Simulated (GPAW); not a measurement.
The system is NbC (Niobocarbide).

```
Nb C
1.0
     0.00000    2.23455    2.23455
     2.23455    0.00000    2.23455
     2.23455    2.23455    0.00000
Nb C
1 1
Direct
  0.00000 0.00000 0.00000
  0.50000 0.50000 0.50000
```

| Item | Value |
| --- | --- |
| Program | GPAW 26.7.0 |
| Task | relaxation of cell and atoms |
| Functional | revPBE |
| Potentials or basis | the program's PAW data sets (release 1.2.1) made for this functional |
| Cutoff | 800 eV |
| Basis | pw |
| k mesh | 10 × 10 × 10 |
| Occupations | fermi-dirac, width 0.05 eV |
| Spin | no spin polarisation |

At the start: pressure 4.8 GPa; volume 11.16 Å³/atom.

Problem. Where does the relaxation end?

Solution. Over 3 steps the energy falls by 2.8 meV/atom and the volume is 11.33 Å³/atom (+1.6 %); space group Fm-3m (No. 225, to 0.05 Å).

The path:
| step | energy change (eV) | largest force (eV/Å) | pressure (GPa) | volume (Å³) |
| --- | --- | --- | --- | --- |
| 1 | 0.0000 | 0.0000 | 4.77 | 22.32 |
| 2 | -0.0038 | 0.0000 | 2.57 | 22.47 |
| 3 | -0.0056 | 0.0000 | 0.04 | 22.66 |

Final structure:
```
Nb C
1.0
     0.00000    2.24615    2.24615
     2.24615    0.00000    2.24615
     2.24615    2.24615    0.00000
Nb C
1 1
Direct
  0.00000 0.00000 0.00000
  0.50000 0.50000 0.50000
```

Caveat: the real-space grid changes only in steps as the cell moves.

The revPBE cell relaxation behind this (2 atoms in its input) took 64 s of wall time on one thread of Arm Neoverse V1. The host was shared, so the time is rough.
